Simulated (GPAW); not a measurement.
Runs of GPAW 26.7.0 on Os. Symmetry: P6_3/mmc, No. 194, hexagonal system. The conventional cell has a = 2.734 Å, b = 2.734 Å, c = 4.320 Å, α = 90.00°, β = 90.00°, γ = 120.00°. Os (site symmetry -6m2) is surrounded by 12 Os at 2.68 to 2.73 Å. 

| task | level | potentials or basis | spin | cell | band path | band points | eigensolver | spin axis theta (degrees) | spin axis phi (degrees) | gap on the mesh (eV) | pressure (GPa) | relaxed volume (Å³/atom) |
| --- | --- | --- | --- | --- | --- | --- | --- | --- | --- | --- | --- | --- |
| band structure | PBE | PAW data sets generated in the run's folder for this functional, pw | off | as given | GMKGALHA,LM,KH | 80 | - | - | - | - | (a) | - |
| band structure | revTPSS | GPAW PAW data sets (gpaw-data 1.2.1), pw | SOC, no magnetisation | as given | GMKGALHA,LM,KH | 60 | davidson | 54.7 | 45 | - | -4.9 | - |
| relaxation of cell and atoms | PBE+D3 | GPAW PAW data sets (gpaw-data 1.2.1), pw | off | relaxed to -2 GPa | - | - | - | - | - | none | -2.0 | - |
| relaxation of cell and atoms | SOGGA | PAW data sets generated in the run's folder for this functional, pw | off | relaxed | - | - | - | - | - | none | -0.1 | 13.78 |
| relaxation of cell and atoms | M06-L | GPAW PAW data sets (gpaw-data 1.2.1), pw | off | relaxed | - | - | - | - | - | none | 0.0 | (b) |
| relaxation of cell and atoms | AM05 | PAW data sets generated in the run's folder for this functional, pw | off | relaxed | - | - | - | - | - | none | 0.0 | 13.70 |

Alike in all rows: k mesh 8 × 8 × 5; cutoff (eV) 600; smearing fermi-dirac 0.05 eV.

Problem. Fill in the values left out.

Solution. (a) 5.8; (b) 13.74.

Caveats: the real-space grid changes only in steps as the cell moves (some runs); the PAW data sets were made with another functional, which shifts forces and pressure a little (some runs); spin-orbit coupling is left out, which moves the levels of the heavy elements (some runs); spin-orbit coupling was added after a scalar SCF, so levels and gaps hold it while energy, forces, pressure and moments don't (some runs); this program's spin-orbit splittings come out too wide for heavy elements (some runs); pairwise dispersion overbinds metals, which lowers pressure and volume (some runs).

A k mesh can miss the band edges, and rows without SOC leave out spin-orbit coupling on Os.

A gap of «none» marks a metal or a gap under the smearing width.

Wall times with 2 atoms in the input: PBE band structure, 43 s; PBE+D3 cell relaxation, 44 s; AM05 cell relaxation, 65 s; revTPSS band structure, 2 min; SOGGA cell relaxation, 2.7 min; M06-L cell relaxation, 9.3 min. They ran on one thread of Arm Neoverse V1. Each time covers all that its run computed. The hosts were shared, so the times are rough.
